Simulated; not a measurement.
**NaScO$_{2}$: what symmetry allows forces and stress to be**

```
Na Sc O
1.0
     1.50760    0.87041    5.49042
    -1.50760    0.87041    5.49042
     0.00000   -1.74083    5.49042
Na Sc O
1 1 2
Direct
  0.49384 0.49384 0.49384
  0.00181 0.00181 0.00181
  0.26555 0.26555 0.26555
  0.73879 0.73879 0.73879
```

Level of theory: DFT PBEsol, scalar-relativistic, plane waves, PAW.

Cutoff 420 eV; k points 9×9×9 on the computed 4-atom cell (Γ-centred); Gaussian smearing, width 0.02 eV; no spin polarisation.

This distorted cell has space group R3m, with 6 operations.

Task: Without a calculation: in which directions can each atom feel a force?

Result: A force must be left unchanged by every operation that keeps its atom in place, so it lies in the space that those operations leave fixed. Atoms that the group maps onto each other feel forces of one size.
| atom | site symmetry | operations at the site | equivalent to atom | allowed force (Cartesian) |
| --- | --- | --- | --- | --- |
| Na1 | 3m | 6 | 1 | along (0.00, 0.00, 1.00) |
| Sc2 | 3m | 6 | 2 | along (0.00, 0.00, 1.00) |
| O3 | 3m | 6 | 3 | along (0.00, 0.00, 1.00) |
| O4 | 3m | 6 | 4 | along (0.00, 0.00, 1.00) |

That leaves 4 independent force components of 12, tied by 1 condition that the forces sum to zero, so 3 remain. A relaxation in this cell that keeps the symmetry moves the atoms in these directions alone.

Task: And the stress tensor?

Result: It must be invariant under the point group, which leaves 2 independent components: yz, xz, xy vanish; xx = yy.

Task: Do the computed values obey this?

Result: Yes. Forces (eV/Å):
```
Na1  0.000  0.000  0.893
Sc2  0.000  0.000 -0.744
O3   0.000  0.000  0.194
O4   0.000  0.000 -0.342
```

Stress (GPa, compression positive, xx yy zz yz xz xy): 15.78 15.78 0.33 0.00 0.00 0.00. The program imposes the same operations on density, forces and stress, so this confirms the analysis and is no independent test of the calculation.

Run time: the PBEsol single point behind this (4 atoms in its input) took 6.3 s (wall time) on one thread (processor not recorded). Command: `dft run input.yaml --threads 1 --pin off --max-ram 1331MiB --backend cpu --events-out ev --progress --plain --runs-dir out`. The program was a development build.
